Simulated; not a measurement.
## How far is PAW off for TlBr?

```
CELL_PARAMETERS angstrom
3.93089 0.00000 0.00000
0.00000 3.93089 0.00000
0.00000 0.00000 4.04940
ATOMIC_POSITIONS crystal
Tl 0.00000 0.00000 0.00000
Br 0.50000 0.50000 0.50000
```

Atom numbers follow the list: Tl1, Br2.

The cell is COD entry 9008793, as deposited and not checked against the literature; nothing was relaxed. It is an old determination, and later ones may differ. The listed cell was then made from it by scaling, straining or moving an atom.

Spin–orbit coupling is left out, though it moves levels of the heavy atoms by tenths of an eV or more.

Methods: DFT, PBE, PAW with the program's default frozen-core files, scalar-relativistic; DFT, PBE, all-electron PAW with datasets made for the crystal, scalar-relativistic; DFT, PBE, all-electron LAPW, scalar-relativistic.

For PAW: a Γ-centred 8×8×8 k mesh, Fermi–Dirac smearing of 0.03 eV, cutoff 420 eV, no spin polarisation. The crystal-made all-electron datasets (AE datasets) take a cutoff of 240 eV at this cell. LAPW targets a basis error of 1 meV/atom. The runs share mesh, smearing and spin set-up. Plane-wave (PAW) pressures include the program's estimate of the Pulay term.

Stress and pressure are positive in compression.

The change that made this cell: z strained by +2 % at fixed volume.

No spin–orbit coupling: at heavy atoms the gradients can be off by tens of per cent for that reason.

| quantity | PAW | AE datasets | LAPW |
| --- | --- | --- | --- |
| pressure (GPa) | 1.42 | 1.42 | 1.42 |
| stress xx (GPa) | 1.67 | 1.67 | 1.67 |
| stress zz (GPa) | 0.94 | 0.94 | 0.94 |
| band gap (eV) | 1.716 | 1.716 | 1.716 |
| field gradient Vzz at Tl1 (10²¹ V/m²) | ? | ? | – |
| field gradient Vzz at Br2 (10²¹ V/m²) | 1.67 | 1.66 | – |

(1) What belongs in the row "field gradient Vzz at Tl1 (10²¹ V/m²)", column "PAW"?

(2) Give the missing entry: row "field gradient Vzz at Tl1 (10²¹ V/m²)", column "AE datasets".

## Answers

(1) -0.71.

(2) -0.75.

Cost: 3 timed runs behind this (inputs of 2 atoms) needed 6.9 to 21 s of wall time each, on one thread (processor not recorded). The program was a development build.
